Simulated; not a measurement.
What DFT gives for TiPbO3

```
Pb Ti O
1.0
     3.94407    0.00000    4.00977
     0.00000    3.94407    0.00000
     3.94407    0.00000   -4.00977
Pb Ti O
2 2 6
Direct
  0.00000 0.00000 0.00000
  0.50000 0.00000 0.50000
  0.01150 0.50000 0.48850
  0.51150 0.50000 0.98850
  0.28050 0.50000 0.21950
  0.78050 0.50000 0.71950
  0.03150 0.00000 0.46850
  0.53150 0.00000 0.96850
  0.28150 0.50000 0.71850
  0.78150 0.50000 0.21850
```

Method: PBE, with U_eff = 3.71 eV on Ti d, U_eff = 1.65 eV on O p (all-electron-ortho-atomic projectors), collinear spin; PAW, plane waves to 420 eV, 3×5×3 Γ-centred mesh, fermi-dirac occupations (width 0.1285 eV), atoms fixed.

The state carries no moments; the state need not be the lowest.

Band edges: Within 0.7 eV of the edges, the states project mainly on O p (82 %) below the gap and on Ti d (88 %) above it.
Forces: The largest is on O5 (and as large on other atoms): 0.21 eV/Å, components (0.00, 0.00, -0.21). It makes 180° with the line to a nearest neighbour, Ti4 at 1.85 Å, pointing away from it.
Stress: The pressure is 3.2 GPa (compression positive), so with the atoms held at these fractions the cell would first expand.
Electronic structure: The gap is 2.27 eV, indirect or between spins (the least direct gap found is 2.27 eV). A semilocal functional usually gives too small a gap.

Origin: a database entry at a rescaled volume. 

The run behind this (10 atoms in its input) took 9 s on 2 threads (processor not recorded). The program was a development build.
